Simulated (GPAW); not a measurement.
# SiC (Moissanite) (P6_3mc) in GPAW: settings compared, part 2 of 2

GPAW 26.7.0. Earlier steps stand in the parts before.

## (3) Relaxation of cell and atoms, BLYP+D3, target pressure 20 GPa, at which the enthalpy is minimised

Contents of run.py:

```python
from ase.calculators.mixing import SumCalculator
from ase.filters import FrechetCellFilter
from ase.io import write
from ase.optimize import BFGS
from ase.spacegroup import crystal
from ase.units import GPa
from dftd3.ase import DFTD3
from gpaw import GPAW, PW, setup_paths

setup_paths.insert(0, '.')

# Si 2b
# C 2b
atoms = crystal(['Si', 'C'],
                basis=[[0.6666666667, 0.3333333333, 0.5],
                       [0.6666666667, 0.3333333333, 0.885]],
                spacegroup=186, setting=1,  # P6_3mc
                cellpar=[3.076, 3.076, 5.048, 90.0, 90.0, 120.0],
                primitive_cell=True)

calc = GPAW(mode=PW(800),
            xc='BLYP',
            kpts={'size': (7, 7, 4), 'gamma': True},
            occupations={'name': 'fermi-dirac', 'width': 0.05},
            nbands=18,
            convergence={'density': 1e-05, 'energy': 1e-05},
            eigensolver='davidson',
            maxiter=150,
            txt='gpaw.txt')
atoms.calc = SumCalculator([calc, DFTD3(method='blyp', damping='d3zero')])
opt = BFGS(FrechetCellFilter(atoms, scalar_pressure=20 * GPa), trajectory='relax.traj', logfile='-')
done = opt.run(fmax=0.01, steps=40)
calc.write('gs.gpw')
write('result.traj', atoms)
print('Converged:', done)
print('Cell:', atoms.cell.cellpar().round(4))
print('Volume:', round(atoms.get_volume(), 4))
print(atoms.get_scaled_positions().round(5))
```

Potentials or basis: PAW data sets generated in the run's folder for this functional, pw.

Started as:

```
gpaw-setup -f BLYP C Si
OMP_NUM_THREADS=1 python run.py
```

gpaw.txt:

```text
__  _  _
 | _ |_)|_||  |
 |__||  | ||/\| - 26.7.0

Input parameters:
  mode=PW(ecut=800.0),
  convergence={'density': 1e-05, 'energy': 1e-05},
  eigensolver=Davidson(niter=2),
  kpts=MonkhorstPack(size=(7, 7, 4), gamma=True),
  maxiter=150,
  nbands=18,
  occupations=Occupations(name='fermi-dirac', width=0.05),
  xc=XC(name='BLYP')

Diagonalizing LCAO Hamiltonian
Converting LCAO to pw mode

           C

           Si
        C

        Si

Atoms  # Å, Bohr magnetons
|   | symbol |         x |        y |        z |    initial magnetic moments |
|---|--------|-----------|----------|----------|-----------------------------|
| 0 |     Si |  1.538000 | 0.887965 | 2.524000 | ( 0.0000,  0.0000,  0.0000) |
| 1 |     Si | -0.000000 | 1.775929 | 0.000000 | ( 0.0000,  0.0000,  0.0000) |
| 2 |      C |  1.538000 | 0.887965 | 4.467480 | ( 0.0000,  0.0000,  0.0000) |
| 3 |      C | -0.000000 | 1.775929 | 1.943480 | ( 0.0000,  0.0000,  0.0000) |

Unit cell  # Å
| periodic |         x |        y |        z |  lengths |     angles |
|----------|-----------|----------|----------|----------|------------|
|      yes |  3.076000 | 0.000000 | 0.000000 | 3.076000 |  90.000000 |
|      yes | -1.538000 | 2.663894 | 0.000000 | 3.076000 |  90.000000 |
|      yes |  0.000000 | 0.000000 | 5.048000 | 5.048000 | 120.000000 |

Number of symmetries: 6
Symmetry operations  # r_c * U_cc + t_c -> r_c
|   | kind |            matrix            |
|---|------|------------------------------|
| 0 |  σ   |  1, 1, 0,  0,-1, 0,  0, 0, 1 |
| 1 |  E   |  1, 0, 0,  0, 1, 0,  0, 0, 1 |
| 2 |  C3  |  0, 1, 0, -1,-1, 0,  0, 0, 1 |
| 3 |  σ   |  0,-1, 0, -1, 0, 0,  0, 0, 1 |
| 4 |  σ   | -1, 0, 0,  1, 1, 0,  0, 0, 1 |
| 5 |  C3  | -1,-1, 0,  1, 0, 0,  0, 0, 1 |
[... 125 lines left out ...]
convergence criteria:
- Maximum integral of absolute [dens]ity change: 1e-05 electrons / valence electron
- Maximum [total energy] change in last 3 cyles: 1e-05 eV / valence electron
- Maximum integral of absolute [eigenst]ate change: 4e-08 eV^2 / valence electron
maximum number of iterations: 150

SCF iterations
|iter     | |      energy | eigst |  dens |
|---------|-|-------------|-------|-------|
|iter:   1| |  -30.866216 | -0.09 |       |
|iter:   2| |  -29.960518 | -1.88 | -0.53 |
|iter:   3| |  -26.959749 | -0.61 | -0.57 |
|iter:   4| |  -26.969334 | -2.32 | -1.29 |
|iter:   5| |  -26.978182 | -3.36 | -1.68 |
|iter:   6| |  -26.978265 | -4.66 | -2.64 |
|iter:   7| |  -26.978276c| -6.06 | -3.13 |
|iter:   8| |  -26.978276c| -7.50c| -3.96 |
|iter:   9| |  -26.978277c| -8.34c| -4.32 |
|iter:  10| |  -26.978277c| -9.08c| -4.93 |
|iter:  11| |  -26.978277c|-10.46c| -5.59c|
[... 468 lines left out ...]
SCF iterations
|iter     | |      energy | eigst |  dens |
|---------|-|-------------|-------|-------|
|iter:   1| |  -26.974848 |       |       |
|iter:   2| |  -26.957930 | -2.89 | -1.42 |
|iter:   3| |  -26.854939 | -2.25 | -1.44 |
|iter:   4| |  -26.854444 | -3.96 | -2.42 |
|iter:   5| |  -26.854495 | -4.99 | -2.84 |
|iter:   6| |  -26.854532c| -5.24 | -3.17 |
|iter:   7| |  -26.854533c| -6.84 | -3.97 |
|iter:   8| |  -26.854533c| -8.17c| -4.56 |
|iter:   9| |  -26.854533c| -9.83c| -5.33c|

Converged in 9 steps
Energy contributions relative to reference atoms: (reference = -17839.679884)

Energy contributions:
  Kinetic:          43.909850
  Coulomb:         -35.649395
  Zero:             -0.018096
  External:          0.000000
  Xc:              -35.096892
  Entropy:          -0.000000
  Spinorbit:         0.000000
  ----------------------------
  Free energy:     -26.854533
  Extrapolated:    -26.854533
[... 213 lines left out ...]
SCF iterations
|iter     | |      energy | eigst |  dens |
|---------|-|-------------|-------|-------|
|iter:   1| |  -26.847684 |       |       |
|iter:   2| |  -26.846932 | -4.26 | -2.12 |
|iter:   3| |  -26.842299 | -3.67 | -2.15 |
|iter:   4| |  -26.842281 | -5.41 | -3.15 |
|iter:   5| |  -26.842282c| -6.55 | -3.57 |
|iter:   6| |  -26.842283c| -6.80 | -3.86 |
|iter:   7| |  -26.842283c| -8.46c| -4.70 |
|iter:   8| |  -26.842283c| -9.84c| -5.36c|

Converged in 8 steps
Energy contributions relative to reference atoms: (reference = -17839.679884)

Energy contributions:
  Kinetic:          44.713097
  Coulomb:         -36.262702
  Zero:             -0.018542
  External:          0.000000
  Xc:              -35.274136
  Entropy:          -0.000000
  Spinorbit:         0.000000
  ----------------------------
  Free energy:     -26.842283
  Extrapolated:    -26.842283
[... 273 lines left out ...]
Stress tensor  # eV/Ang^3
|         x |         y |         z |
|-----------|-----------|-----------|
| -0.150428 | -0.000000 | -0.000000 |
| -0.000000 | -0.150428 |  0.000000 |
| -0.000000 |  0.000000 | -0.152519 |

Forces  # eV/Ang
|        x |       y |        z |
|----------|---------|----------|
| -0.00000 | 0.00000 |  0.03237 |  # Si   0
|  0.00000 | 0.00000 |  0.03261 |  # Si   1
| -0.00000 | 0.00000 | -0.03247 |  # C    2
|  0.00000 | 0.00000 | -0.03264 |  # C    3

# Writing to gs.gpw (mode='')
```

stdout:

```text
Step          Energy          fmax
BFGS:    0      -22.872878        1.139255
BFGS:    1      -22.932749        0.897036
BFGS:    2      -22.997481        0.479777
BFGS:    3      -23.008715        0.266948
BFGS:    4      -23.016956        0.006877
Converged: True
Cell: [  3.0181   3.0181   4.9466  90.      90.     120.    ]
Volume: 39.0206
[[0.66667 0.33333 0.50443]
 [0.33333 0.66667 0.00443]
 [0.66667 0.33333 0.88057]
 [0.33333 0.66667 0.38057]]
```

Results:

| Property | Result |
| --- | --- |
| Free energy | -27.8879 eV |
| Relaxed volume | 9.76 Å³/atom |
| Relaxed cell | a = 3.018 Å, b = 3.018 Å, c = 4.947 Å, α = 90.00°, β = 90.00°, γ = 120.00° |
| Space group after relaxing (to 0.05 Å) | P6_3mc (No. 186) |
| Energy change on relaxing (the enthalpy is what falls) | +37.1 meV/atom |
| Ionic steps | 5 |
| Pressure after relaxing | 20.0 GPa |
| Band gap on the k mesh | 2.86 eV, indirect (least direct gap 4.40 eV) |
| Dispersion energy per atom | -0.278 eV |

Step by step:
| step | energy change (eV) | largest force (eV/Å) | pressure (GPa) | volume (Å³) |
| --- | --- | --- | --- | --- |
| 1 | 0.0000 | 0.7457 | 5.41 | 41.36 |
| 2 | -0.0080 | 0.4130 | 7.58 | 40.95 |
| 3 | 0.0863 | 0.4875 | 15.52 | 39.67 |
| 4 | 0.0942 | 0.2714 | 16.51 | 39.52 |
| 5 | 0.1484 | 0.0013 | 20.02 | 39.02 |

Final structure:
```cif
data_structure
_symmetry_space_group_name_H-M 'P 1'
_symmetry_Int_Tables_number 1
_cell_length_a 3.0181
_cell_length_b 3.0181
_cell_length_c 4.9466
_cell_angle_alpha 90.000
_cell_angle_beta 90.000
_cell_angle_gamma 120.000
_cell_volume 39.02
loop_
_atom_site_label
_atom_site_type_symbol
_atom_site_fract_x
_atom_site_fract_y
_atom_site_fract_z
_atom_site_occupancy
Si1 Si 0.66667 0.33333 0.50443 1
Si2 Si 0.33333 0.66667 0.00443 1
C1 C 0.66667 0.33333 0.88057 1
C2 C 0.33333 0.66667 0.38057 1
```

Caveat: the real-space grid changes only in steps as the cell moves; an odd mesh through Γ misses points on the zone boundary, where band edges often lie.
